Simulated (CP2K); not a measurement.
# CoH (Fm-3m) in CP2K: reference runs

Reference runs on CoH: the cell as given and a disturbed copy.

Program: CP2K 2026.2. These are calculated values, not measurements. Logs are shortened: lines on timing, memory, paths and dates and some standing lists are left out, and cuts for length are marked.

### 1 The crystal as given

Symmetry: Fm-3m, No. 225, cubic system. Conventional cell: a = 3.686 Å, b = 3.686 Å, c = 3.686 Å, α = 90.00°, β = 90.00°, γ = 90.00°. Around Co (site symmetry m-3m) lie 6 H at 1.84 Å. H (site symmetry m-3m) is surrounded by 6 Co at 1.84 Å.

The cell comes from a database or a generator and needn't be the stable form of this composition.

### 2 Single point, PBE, collinear spin, ferromagnetic start

The input, coh_scf.inp:

```
&GLOBAL
  PROJECT coh_scf
  RUN_TYPE ENERGY_FORCE
  PRINT_LEVEL LOW
&END GLOBAL
&FORCE_EVAL
  METHOD QS
  STRESS_TENSOR ANALYTICAL
  &DFT
    BASIS_SET_FILE_NAME BASIS_MOLOPT_UZH
    POTENTIAL_FILE_NAME POTENTIAL_UZH
    UKS T
    MULTIPLICITY 3
    &MGRID
      CUTOFF 850
      REL_CUTOFF 60
      NGRIDS 4
    &END MGRID
    &QS
      METHOD GPW
      EPS_DEFAULT 1.0E-10
    &END QS
    &KPOINTS
      SCHEME MONKHORST-PACK 12 12 12
      GAMMA_CENTERED T
      SYMMETRY T
      SYMMETRY_BACKEND SPGLIB
    &END KPOINTS
    &SCF
      SCF_GUESS ATOMIC
      EPS_SCF 1.0E-6
      MAX_SCF 150
      ADDED_MOS 13 15
      CHOLESKY OFF
      EPS_EIGVAL 1.0E-7
      &DIAGONALIZATION ON
        ALGORITHM STANDARD
      &END DIAGONALIZATION
      &MIXING ON
        METHOD BROYDEN_MIXING
        ALPHA 0.2
        BETA 1.5
        NBUFFER 10
      &END MIXING
      &SMEAR ON
        METHOD FERMI_DIRAC
        ELECTRONIC_TEMPERATURE 580.23
      &END SMEAR
    &END SCF
    &XC
      &XC_FUNCTIONAL
        &GGA_X_PBE
        &END GGA_X_PBE
        &GGA_C_PBE
        &END GGA_C_PBE
      &END XC_FUNCTIONAL
    &END XC
    &PRINT
      &KPOINTS ON
      &END KPOINTS
      &MULLIKEN ON
      &END MULLIKEN
      &MO ON
        ENERGIES T
        OCCUPATION_NUMBERS T
        &EACH
          QS_SCF 0
        &END EACH
        ADD_LAST NUMERIC
      &END MO
      &LOWDIN ON
      &END LOWDIN
      &HIRSHFELD ON
        SHAPE_FUNCTION DENSITY
      &END HIRSHFELD
      &E_DENSITY_CUBE ON
        STRIDE 2
      &END E_DENSITY_CUBE
      &V_HARTREE_CUBE ON
        STRIDE 2
      &END V_HARTREE_CUBE
      &ELF_CUBE ON
        STRIDE 2
      &END ELF_CUBE
    &END PRINT
  &END DFT
  &SUBSYS
    &CELL
      ABC 2.6063414452 2.6063414452 2.6063414452
      ALPHA_BETA_GAMMA 59.9999999996 59.9999999997 60.0000000002
      PERIODIC XYZ
    &END CELL
    &COORD
      Co  0.0000000000 0.0000000000 0.0000000000
      H   2.6063414452 1.5047719350 1.0640344394
    &END COORD
    &KIND Co
      BASIS_SET TZVP-MOLOPT-PBE-GTH-q17
      POTENTIAL GTH-PBE-q17
      MAGNETIZATION 2.0
    &END KIND
    &KIND H
      BASIS_SET TZVP-MOLOPT-PBE-GTH-q1
      POTENTIAL GTH-PBE-q1
    &END KIND
    &PRINT
      &ATOMIC_COORDINATES ON
      &END ATOMIC_COORDINATES
      &CELL ON
      &END CELL
    &END PRINT
  &END SUBSYS
  &PRINT
    &FORCES ON
    &END FORCES
    &STRESS_TENSOR ON
    &END STRESS_TENSOR
  &END PRINT
&END FORCE_EVAL
```

Potentials or basis: POTENTIAL_UZH Co GTH-PBE-q17, H GTH-PBE-q1; TZVP-MOLOPT-PBE-GTH basis.

Launch:

```console
OMP_NUM_THREADS=1 cp2k.psmp -i coh_scf.inp -o coh_scf.out
```

coh_scf.out:

```text

 CP2K| version string:                                       CP2K version 2026.2
 CP2K| Input file name                                               coh_scf.inp

 GLOBAL| Force Environment number                                              1
 GLOBAL| Basis set file name                                    BASIS_MOLOPT_UZH
 GLOBAL| Potential file name                                       POTENTIAL_UZH
 GLOBAL| MM Potential file name                                     MM_POTENTIAL
 GLOBAL| Coordinate file name                                      __STD_INPUT__
 GLOBAL| Method name                                                        CP2K
 GLOBAL| Project name                                                    coh_scf
 GLOBAL| Run type                                                   ENERGY_FORCE
 GLOBAL| FFT library                                                       FFTW3
 GLOBAL| Diagonalization library                                       ScaLAPACK
 GLOBAL| Cholesky decomposition library                                ScaLAPACK
 GLOBAL| DGEMM library                                                      BLAS
 GLOBAL| Direct generalized diagonalization requested                          F
 GLOBAL| Matrix multiplication library                                 ScaLAPACK
 GLOBAL| Global print level                                                  LOW
 GLOBAL| Total number of message passing processes                             1
 GLOBAL| Number of threads for this process                                    1
 GLOBAL| CPU model name                                                  UNKNOWN

 CELL| Volume [angstrom^3]:                                            12.519268
 CELL| Vector a [angstrom]:       2.606     0.000     0.000   |a| =     2.606341
 CELL| Vector b [angstrom]:       1.303     2.257     0.000   |b| =     2.606341
 CELL| Vector c [angstrom]:       1.303     0.752     2.128   |c| =     2.606341
 CELL| Angle (b,c), alpha [degree]:                                    60.000000
 CELL| Angle (a,c), beta  [degree]:                                    60.000000
 CELL| Angle (a,b), gamma [degree]:                                    60.000000
 CELL| Numerically orthorhombic:                                              NO
 CELL| Periodicity                                                           XYZ

 CELL_REF| Volume [angstrom^3]:                                        12.519268
 CELL_REF| Vector a [angstrom     2.606     0.000     0.000   |a| =     2.606341
 CELL_REF| Vector b [angstrom     1.303     2.257     0.000   |b| =     2.606341
 CELL_REF| Vector c [angstrom     1.303     0.752     2.128   |c| =     2.606341
 CELL_REF| Angle (b,c), alpha [degree]:                                60.000000
 CELL_REF| Angle (a,c), beta  [degree]:                                60.000000
 CELL_REF| Angle (a,b), gamma [degree]:                                60.000000
 CELL_REF| Numerically orthorhombic:                                          NO
 CELL_REF| Periodicity                                                       XYZ

 GENERATE|  Preliminary Number of Bonds generated:                             0
 GENERATE|  Achieved consistency in connectivity generation.

 *******************************************************************************
 *******************************************************************************
 **            Copyright (C) by CP2K developers group (2000-2026)             **
 *******************************************************************************

 TOTAL NUMBERS AND MAXIMUM NUMBERS

  Total number of            - Atomic kinds:                                   2
                             - Atoms:                                          2
                             - Shell sets:                                     2
                             - Shells:                                        15
                             - Primitive Cartesian functions:                 11
                             - Cartesian basis functions:                     47
                             - Spherical basis functions:                     41

  Maximum angular momentum of- Orbital basis functions:                        3
                             - Local part of the GTH pseudopotential:          2
                             - Non-local part of the GTH pseudopotential:      3

 MODULE QUICKSTEP: ATOMIC COORDINATES IN ANGSTROM

   Atom Kind Element         X             Y             Z       Z(eff)     Mass
      1    1 Co   27      0.000000      0.000000      0.000000  17.0000  58.9332
      2    2 H     1      2.606341      1.504772      1.064034   1.0000   1.0079

 SCF PARAMETERS         Density guess:                                    ATOMIC
                        --------------------------------------------------------
                        max_scf:                                             150
                        max_scf_history:                                       0
                        max_diis:                                              4
                        --------------------------------------------------------
                        eps_scf:                                        1.00E-06
                        eps_scf_history:                                0.00E+00
[... 83 lines left out ...]
 Number of occupied orbitals:                                                  8
 Number of molecular orbitals:                                                23

 Number of orbital functions:                                                 41
 Number of independent orbital functions:                                     41

 SCF WAVEFUNCTION OPTIMIZATION

  Step     Update method      Time    Convergence         Total energy    Change
  ------------------------------------------------------------------------------
     1 NoMix/Diag. 0.20E+00   28.9     0.68304415      -146.2807707716 -1.46E+02
     2 Broy./Diag. 0.20E+00   25.0     0.00923290      -144.8735855062  1.41E+00
     3 Broy./Diag. 0.20E+00   24.7     0.01876609      -145.4948123799 -6.21E-01
     4 Broy./Diag. 0.20E+00   24.2     0.01176454      -145.9773394357 -4.83E-01
     5 Broy./Diag. 0.20E+00   24.0     0.03574591      -146.0361455908 -5.88E-02
     6 Broy./Diag. 0.20E+00   24.3     0.00119524      -145.9204130386  1.16E-01
     7 Broy./Diag. 0.20E+00   24.4     0.00614991      -145.9262733162 -5.86E-03
     8 Broy./Diag. 0.20E+00   24.3     0.00123482      -145.9426221270 -1.63E-02
     9 Broy./Diag. 0.20E+00   24.1     0.00137080      -145.9408383838  1.78E-03
    10 Broy./Diag. 0.20E+00   24.4     0.00178094      -145.9229607557  1.79E-02
    11 Broy./Diag. 0.20E+00   24.4     0.00095565      -145.9409396856 -1.80E-02
    12 Broy./Diag. 0.20E+00   25.5     0.00006279      -145.9507948119 -9.86E-03
    13 Broy./Diag. 0.20E+00   25.5     0.00019979      -145.9508915713 -9.68E-05
    14 Broy./Diag. 0.20E+00   25.1     0.00001266      -145.9486220422  2.27E-03
    15 Broy./Diag. 0.20E+00   24.9     0.00001507      -145.9485306436  9.14E-05
    16 Broy./Diag. 0.20E+00   25.1     0.00002009      -145.9484999633  3.07E-05
    17 Broy./Diag. 0.20E+00   25.6     0.00000626      -145.9482390310  2.61E-04
    18 Broy./Diag. 0.20E+00   25.8     0.00000439      -145.9482762190 -3.72E-05
    19 Broy./Diag. 0.20E+00   25.7     0.00000065      -145.9482754925  7.26E-07

  *** SCF run converged in    19 steps ***

  Electronic density on regular grids:        -17.9999999835        0.0000000165
  Core density on regular grids:               17.9999999995       -0.0000000005
  Total charge density on r-space grids:        0.0000000160
  Total charge density g-space grids:           0.0000000160

  Overlap energy of the core charge distribution:               0.00000000000000
  Self energy of the core charge distribution:               -231.74052083625062
  Core Hamiltonian energy:                                     65.42885499691086
  Hartree energy:                                              35.79741143670973
  Exchange-correlation energy:                                -15.43366882833325
  Electronic entropic energy:                                  -0.00035226193340
  Fermi energy:                                                 0.49762866400377

  Total energy:                                              -145.94827549253210
  Total energy (extrapolated to T->0):                       -145.94809936156540

 MO| ALPHA EIGENVALUES AND OCCUPATION NUMBERS FOR K POINT 1
 MO|
 MO|  Index      Eigenvalue [a.u.]        Eigenvalue [eV]             Occupation
 MO|      1              -3.027521             -82.383049               1.000000
 MO|      2              -1.681996             -45.769438               1.000000
 MO|      3              -1.675895             -45.603431               1.000000
 MO|      4              -1.675895             -45.603431               1.000000
 MO|      5               0.211001               5.741628               1.000000
 MO|      6               0.321681               8.753390               1.000000
[... 392 lines left out ...]
 MO|     22               2.445737              66.551895               0.000000
 MO|     23               2.525865              68.732278               0.000000
 MO| Sum:                                                               7.053154
 MO| E(Fermi):            0.497629 a.u.         13.541165 eV

 [... the levels of further k-points ...]

  Integrated spin density:                                          1.2178523112
  Integrated absolute spin density:                                 1.3584908444

 The sum of alpha and beta density is written in Cube    file format to the file:

 coh_scf-ELECTRON_DENSITY-1_0.cube

 The spin density is written in Cube    file format to the file:

 coh_scf-SPIN_DENSITY-1_0.cube

 !-----------------------------------------------------------------------------!
                     Mulliken Population Analysis

 #  Atom  Element  Kind  Atomic population (alpha,beta) Net charge  Spin moment
       1     Co       1         9.063991     7.799708     0.136301     1.264283
       2     H        2         0.544935     0.591366    -0.136301    -0.046431
 # Total charge and spin        9.608926     8.391074    -0.000000     1.217852

 !-----------------------------------------------------------------------------!

 !-----------------------------------------------------------------------------!
                           Hirshfeld Charges

  #Atom  Element  Kind  Ref Charge     Population       Spin moment  Net charge
      1       Co     1      17.000    9.097   7.870            1.227      0.034
      2       H      2       1.000    0.512   0.521           -0.009     -0.034

  Total Charge                                                            0.000
 !-----------------------------------------------------------------------------!

 LOWDIN POPULATION ANALYSIS

 #  Atom  Element  Kind  Atomic population (alpha,beta) Net charge  Spin moment
       1     Co       1         9.184944     7.939067    -0.124011     1.245877
       2     H        2         0.423982     0.452007     0.124011    -0.028024
 # Total charge and spin        9.608926     8.391074    -0.000000     1.217852

               ----- ELF is computed on the real space grid -----

 ELF is written in Cube    file format to the file:

 coh_scf-ELF_S1-1_0.cube

 ELF is written in Cube    file format to the file:

 coh_scf-ELF_S2-1_0.cube

 ENERGY| Total FORCE_EVAL ( QS ) energy [hartree]           -145.948270053185041

 FORCES| Atomic forces [hartree/bohr]
 FORCES|   Atom     x               y               z               |f|
 FORCES|      1  2.59911212E-13 -3.76347086E-13 -3.40475602E-12   3.43533907E-12
 FORCES|      2 -2.81595363E-13  3.62606202E-13  3.40179278E-12   3.43263359E-12
 FORCES| Sum    -2.16841507E-14 -1.37408842E-14 -2.96324174E-15
 FORCES| Total atomic force                                       2.58417316E-14

 STRESS| Analytical stress tensor [bar]
 STRESS|                        x                   y                   z
 STRESS|      x        4.09963485514E+04   6.12556887488E+00   4.33301500532E+00
 STRESS|      y        6.12556887488E+00   4.09894373145E+04   2.27786232472E+00
 STRESS|      z        4.33301500532E+00   2.27786232472E+00   4.09884881957E+04
 STRESS| 1/3 Trace                                             4.09914246872E+04
 STRESS| Determinant                                           6.88777604672E+13

 STRESS| Eigenvectors and eigenvalues of the analytical stress tensor [bar]
 STRESS|                        1                   2                   3
 STRESS| Eigenvalues   4.09858114070E+04   4.09867304527E+04   4.10017322019E+04
 STRESS|      x          -0.555623283278     -0.176743135121      0.812431308645
 STRESS|      y           0.802824856740     -0.368171721278      0.468958242332
 STRESS|      z           0.216229083334      0.912804167299      0.346458562720
```

Wall time 9.2 min (1 thread of Arm Neoverse N1, shared host); peak memory 0.39 GiB.

Results:

| Item | Value |
| --- | --- |
| Free energy | -3971.4544 eV |
| Pressure | 4.1 GPa |
| Net moment | 1.22 μB per cell |
| Absolute moment | 1.36 μB per cell |
| Site moments | Co +1.26; H -0.05 μB |
| Mulliken charges | Co +0.14; H -0.14 e |
| Hirshfeld charges | Co +0.03; H -0.03 e |

Caveat: Mulliken charges move with the basis; the basis of atomic orbitals isn't converged, which shifts pressures, moduli and gaps.

(Continued in part 2 of 2.)
